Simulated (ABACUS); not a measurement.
Runs of ABACUS 3.10.1 on InP. The structure is hexagonal, space group P6_3mc (No. 186). Conventional cell: a = 4.168 Å, b = 4.168 Å, c = 6.840 Å, α = 90.00°, β = 90.00°, γ = 120.00°. In (site symmetry 3m) has 4 P at 2.55 to 2.56 Å as nearest neighbours. P (site symmetry 3m) has 4 In at 2.55 to 2.56 Å as nearest neighbours. Measurements of this composition are mostly on another form, of space group No. 216.

| potentials or basis | cutoff (eV) | radial cutoff of the potentials (pseudo_rcut) | gap on the mesh (eV) | pressure (GPa) | largest force (eV/Å) |
| --- | --- | --- | --- | --- | --- |
| SG15 ONCV 1.2 PBE, plane waves | 966 | 7 bohr | 0.65 | 1.9 | 0.01 |
| SPMS ONCV 1.0 PBE, plane waves | 966 | 7 bohr | 0.65 | 1.9 | 0.01 |
| PseudoDojo NC SR 0.4.1 PBE standard, plane waves | 966 | 7 bohr | 0.65 | 1.8 | 0.01 |
| GBRV ultrasoft 1.5 PBE, plane waves | 544 | 10 bohr | 0.63 | 1.1 | 0.01 |
| PseudoDojo NC SR 0.5 PBE stringent, plane waves | 1116 | 7 bohr | 0.65 | 1.8 | 0.01 |
| unnamed-code NC PBE, plane waves | 966 | 7 bohr | (a) | 1.8 | 0.01 |

Alike in all rows: task single point; level PBE; no spin polarisation; cell as given; k mesh 5 × 5 × 3; smearing fermi-dirac 0.05 eV.

Task: Estimate the missing entries.

Result: (a) 0.64.

Caveats: spin-orbit coupling is left out, which moves the levels of the heavy elements; there are fewer bands than atomic start orbitals, so a level may be missed at k points of high symmetry (some runs).

A k mesh can miss the band edges, and the runs leave out spin-orbit coupling on In.

The runs don't all hold the same shells in valence.

Run times: 6 timed runs behind this (PBE single point; inputs of 4 atoms) took 11 to 43 s of wall time each (median 11 s), on 4 MPI ranks of Intel Xeon Platinum 8488C (Sapphire Rapids). The hosts were shared with other jobs.
